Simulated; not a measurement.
NbAl3: the effect of functional

NbAl3:

```
Nb Al
1.0
    -1.94221    1.94221    4.34894
     1.94221   -1.94221    4.34894
     1.94221    1.94221   -4.34894
Nb Al
1 3
Direct
  0.00000 0.00000 0.00000
  0.25000 0.75000 0.50000
  0.75000 0.25000 0.50000
  0.50000 0.50000 0.00000
```

The cell comes from a database or a generator and needn't be the stable form of this composition.

The cell isn't the ideal one: volume scaled by 1.04.

Alike in all runs:

| Property | Result |
| --- | --- |
| Program | unnamed code |
| Task | single point |
| Potentials or basis | all-electron LAPW, scalar-relativistic |
| Cutoff | 184 eV (chosen from the basis error) |
| Basis error allowed | 0.002 eV/atom |
| k mesh | 10 × 10 × 10 |
| Occupations | fermi-dirac, width 0.05 eV |
| Spin | no spin polarisation |

```csv
functional,pressure (GPa)
LDA,-8.4
PBEsol,?
r2SCAN,-5.0
```

**Question.** What does the run with functional PBEsol give?

**Answer.** Pressure -5.7 GPa.

Wall time of the runs with 4 atoms in the input: PBEsol single point, 20 s; LDA single point, 20 s; r2SCAN single point, 22 s. They ran on 2 threads of Arm Neoverse V2. This isn't a like-for-like benchmark. The hosts were shared, and the program was a development build.
